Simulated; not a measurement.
# Straining W₃N₄

Method: DFT PBEsol, scalar-relativistic, plane waves, PAW. Run with 420 eV cutoff, 8×8×8 k-mesh, Gaussian smearing of 0.10 eV, no spin polarisation.

Reference structure (relaxed):

```
W N
1.0
     4.17987    0.00000    0.00000
     0.00000    4.17987    0.00000
     0.00000    0.00000    4.17987
W N
3 4
Direct
  0.50000 0.50000 0.00000
  0.00000 0.50000 0.50000
  0.50000 0.00000 0.50000
  0.50000 0.50000 0.50000
  0.50000 0.00000 0.00000
  0.00000 0.50000 0.00000
  0.00000 0.00000 0.50000
```

Deformation: all cell vectors scaled alike, the atoms relaxed, all within the symmetry that the strain leaves. Energies are extrapolated to zero smearing.

Spin–orbit coupling is left out, which can shift energies with elements as heavy as these.

| strain (%) | ΔE (meV/atom) | a (Å) | b (Å) | c (Å) |
| --- | --- | --- | --- | --- |
| -2.0 | 46.8 | 4.096 | 4.096 | 4.096 |
| -1.0 | 11.3 | 4.138 | 4.138 | 4.138 |
| +0.0 | 0.0 | 4.180 | 4.180 | 4.180 |
| +1.0 | 10.6 | 4.222 | 4.222 | 4.222 |
| +2.0 | 40.9 | 4.263 | 4.263 | 4.263 |

Q: What stiffness (1/V) d²E/dε² at zero strain does a cubic fit over all points give?

A: A cubic fit gives (1/V) d²E/dε² = 3370 GPa at zero strain (nine times the bulk modulus at fixed shape).

Time and hardware: 5 of the runs behind this (PBEsol single point; inputs of 7 atoms) took 2.3 to 3.8 s of wall time each (median 2.7 s), on 2 threads of Arm Neoverse V2. Launch command: `dft run input.yaml --threads 2 --pin off --max-ram 5120MiB --backend cpu --events-out ev --progress --plain --runs-dir out`. The hosts were shared, and the program was a development build.
